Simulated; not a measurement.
# Coordination and 7Li quadrupole coupling in LiBeH₃

Cell: a Materials Project structure (computed, not necessarily an observed phase).

Space group Cmcm (No. 63); a = 10.1731, b = 5.8469, c = 8.3226 Å.

```csv
site,Wyckoff,site symmetry,x,y,z
Li1,4b,2/m..,0.5000,0.0000,0.5000
Li2,8e,2..,0.8281,0.0000,0.5000
Be7,4c,m2m,0.5000,0.4196,0.7500
Be8,8g,..m,0.3776,0.7879,0.7500
H13,8f,m..,0.5000,0.3084,0.5992
H14,16h,1,0.3214,0.8443,0.6016
H16,4c,m2m,0.5000,0.9094,0.7500
H17,8g,..m,0.8782,0.0426,0.7500
```

One atom of each set is listed; the run and its k-mesh use a cell of 30 atoms with edges of 5.87, 5.87, 8.32 Å.

Computed with an electronic-structure code: DFT, r2SCAN, plane waves and PAW, scalar-relativistic, 500 eV cutoff, Γ-centred 6×6×4 k-points, Fermi–Dirac smearing 0.02 eV.

Q(7Li) = -40.10 mb.

(1) Rank these Li sites by |C_Q|, smallest first.
A. Li2: 8 H at 1.96–2.23 Å
B. Li1: 8 H at 1.98–2.20 Å

## Answers

(1) A (0.029 MHz, η = 0.15), B (0.038 MHz, η = 0.85).

The run behind this (30 atoms in its input) needed 39 s of wall time on one thread of Intel Xeon 6975P-C (Granite Rapids). The host was shared, so the time is rough. The program was a development build.
